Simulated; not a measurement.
# Band structure of SnPd$_{3}$

```yaml
crystal:
  lattice:
    - [3.96700, 0.00000, 0.00000]
    - [0.00000, 3.96700, 0.00000]
    - [0.00000, 0.00000, 3.96700]
  atoms:
    - { symbol: Sn, position: [0.00000, 0.00000, 0.00000] }
    - { symbol: Pd, position: [0.50000, 0.50000, 0.00000] }
    - { symbol: Pd, position: [0.00000, 0.50000, 0.50000] }
    - { symbol: Pd, position: [0.50000, 0.00000, 0.50000] }
```

Atom numbers follow the list: Sn1, Pd2, Pd3, Pd4.

The conventional cell has a = 3.967 Å, b = 3.967 Å, c = 3.967 Å, α = 90.00°, β = 90.00°, γ = 90.00°. Sn (atom 1) has 12 Pd at 2.81 Å as nearest neighbours. Around Pd (atom 2) lie 4 Sn at 2.81 Å and 8 Pd at 2.81 Å.

The cell is COD entry 9004160, as deposited and not checked against the literature; nothing was relaxed.

Spin polarisation is left out, and whether a magnetic state lies lower isn't shown here.

Spin–orbit coupling is left out, though it moves levels of the heavy atoms by tenths of an eV or more.

All numbers below come from an electronic-structure code, DFT, PBEsol, all-electron LAPW, scalar-relativistic.

The runs use a Γ-centred 8×8×8 k mesh, Fermi–Dirac smearing of 0.05 eV, basis error target 1 meV/atom, no spin polarisation.

Points in fractions of the reciprocal vectors of this cell: Γ (0, 0, 0), X (0, 0.5, 0), M (0.5, 0.5, 0), R (0.5, 0.5, 0.5). The path runs Γ–X–M–Γ–R–X–R–M. Energies are in eV from the Fermi level; (×n) counts levels within 4 meV of each other, which need not be degenerate by symmetry.

Question: Metal or insulator at this level of theory?

Answer: No gap opens: metallic or semimetallic.

Question: Tabulate bands 49 to 56, counted from the lowest band of the run, along the path.

Answer: 
| k (1/Å) | point | band 49 | band 50 | band 51 | band 52 | band 53 | band 54 | band 55 | band 56 |
| --- | --- | --- | --- | --- | --- | --- | --- | --- | --- |
| 0.00 | Γ | -0.53 | -0.28 | -0.28 | -0.28 | -0.06 | -0.06 | -0.06 | 4.18 |
| 0.11 |  | -0.56 | -0.52 | -0.52 | -0.47 | -0.06 | 0.29 | 0.29 | 4.36 |
| 0.23 |  | -0.81 | -0.79 | -0.79 | -0.67 | -0.06 | 0.85 | 0.85 | 4.66 |
| 0.34 |  | -1.09 | -1.08 | -1.08 | -0.83 | -0.06 | 1.53 | 1.53 | 4.72 |
| 0.45 |  | -1.38 | -1.37 | -1.22 | -0.95 | -0.06 | 2.27 | 2.27 | 4.54 |
| 0.57 |  | -1.67 | -1.62 | -1.46 | -0.98 | -0.06 | 3.04 | 3.04 | 4.32 |
| 0.68 |  | -1.90 | -1.82 | -1.69 | -0.99 | -0.06 | 3.75 | 3.75 | 4.14 |
| 0.79 | X | -2.00 | -1.90 | -1.79 | -0.99 | -0.06 | 4.08 | 4.10 | 4.10 |
| 0.91 |  | -1.97 | -1.78 | -1.71 | -1.01 | -0.13 | 3.30 | 4.18 | 4.77 |
| 1.02 |  | -1.92 | -1.76 | -1.49 | -1.07 | -0.34 | 2.54 | 4.39 | 4.40 |
| 1.13 |  | -1.87 | -1.75 | -1.31 | -1.14 | -0.63 | 1.90 | 3.29 | 4.76 |
| 1.24 |  | -1.83 | -1.80 | -1.20 | -1.18 | -0.95 | 1.42 | 2.32 | 5.22 |
| 1.36 |  | -1.94 | -1.80 | -1.24 | -1.18 | -1.18 | 1.11 | 1.56 | 5.75 |
| 1.47 |  | -2.09 | -1.79 | -1.45 | -1.22 | -1.17 | 0.96 | 1.08 | 6.05 |
| 1.58 | M | -2.18 | -1.79 | -1.53 | -1.25 | -1.17 | 0.92 | 0.92 | 6.10 |
| 1.74 |  | -2.07 | -1.80 | -1.38 | -1.25 | -1.11 | 0.92 | 1.32 | 6.00 |
| 1.90 |  | -1.86 | -1.81 | -1.35 | -1.07 | -0.92 | 0.92 | 2.40 | 4.96 |
| 2.06 |  | -1.78 | -1.47 | -1.35 | -0.75 | -0.72 | 0.90 | 3.75 | 3.87 |
| 2.22 |  | -1.35 | -1.26 | -1.11 | -0.56 | -0.46 | 0.83 | 2.56 | 5.23 |
| 2.38 |  | -1.17 | -0.95 | -0.81 | -0.43 | -0.25 | 0.65 | 1.45 | 5.24 |
| 2.54 |  | -0.79 | -0.61 | -0.60 | -0.33 | -0.11 | 0.33 | 0.52 | 4.56 |
| 2.70 | Γ | -0.53 | -0.28 | -0.28 | -0.28 | -0.06 | -0.06 | -0.06 | 4.18 |
| 2.90 |  | -0.83 | -0.83 | -0.65 | -0.22 | -0.14 | 0.51 | 0.51 | 4.77 |
| 3.10 |  | -1.26 | -1.26 | -1.07 | -0.23 | -0.16 | 1.03 | 1.03 | 6.09 |
| 3.29 |  | -1.67 | -1.51 | -1.51 | -0.30 | -0.13 | 1.19 | 1.19 | 5.57 |
| 3.49 |  | -1.87 | -1.61 | -1.61 | -0.34 | -0.08 | 0.90 | 0.90 | 4.03 |
| 3.68 |  | -1.91 | -1.51 | -1.51 | -0.38 | 0.04 | 0.29 | 0.29 | 2.54 |
| 3.88 |  | -1.84 | -1.58 | -1.58 | -0.41 | -0.26 | -0.26 | 0.27 | 1.37 |
| 4.08 | R | -2.02 | -1.78 | -1.78 | -0.41 | -0.41 | -0.41 | 0.52 | 0.93 |
| 4.24 |  | -1.87 | -1.63 | -1.62 | -0.43 | -0.35 | -0.28 | 0.35 | 1.21 |
| 4.40 |  | -1.87 | -1.47 | -1.40 | -0.53 | -0.47 | 0.19 | 0.68 | 1.78 |
| 4.56 |  | -1.70 | -1.51 | -1.30 | -0.99 | -0.53 | 0.95 | 1.66 | 2.19 |
| 4.72 |  | -1.64 | -1.49 | -1.48 | -1.30 | -0.56 | 1.86 | 2.42 | 2.85 |
| 4.88 |  | -1.84 | -1.80 | -1.41 | -1.21 | -0.46 | 2.70 | 2.83 | 4.13 |
| 5.04 |  | -1.94 | -1.78 | -1.63 | -1.04 | -0.20 | 3.21 | 3.70 | 5.36 |
| 5.20 | X | -2.00 | -1.90 | -1.79 | -0.99 | -0.06 | 4.08 | 4.10 | 4.10 |
| 6.32 | R | -2.02 | -1.78 | -1.78 | -0.41 | -0.41 | -0.41 | 0.52 | 0.93 |
| 6.43 |  | -1.84 | -1.78 | -1.66 | -0.45 | -0.35 | -0.35 | 0.40 | 1.08 |
| 6.54 |  | -1.66 | -1.66 | -1.48 | -0.57 | -0.14 | -0.14 | 0.10 | 1.52 |
| 6.65 |  | -1.65 | -1.65 | -1.37 | -0.74 | -0.27 | 0.18 | 0.18 | 2.20 |
| 6.77 |  | -1.76 | -1.76 | -1.30 | -0.96 | -0.63 | 0.49 | 0.49 | 3.04 |
| 6.88 |  | -1.93 | -1.79 | -1.27 | -1.21 | -0.92 | 0.73 | 0.73 | 4.02 |
| 6.99 |  | -2.10 | -1.79 | -1.43 | -1.25 | -1.10 | 0.87 | 0.87 | 5.10 |
| 7.11 | M | -2.18 | -1.79 | -1.53 | -1.25 | -1.17 | 0.92 | 0.92 | 6.10 |

The run behind this (4 atoms in its input) took 1.8 min of wall time on one thread of Arm Neoverse V1, with a peak memory of 0.57 GiB. Launch command: `dft run input.yaml --threads 1 --pin off --max-ram 4096MiB --backend cpu --events-out ev --progress --plain --runs-dir out`. The host was shared with other jobs. The program was a development build.
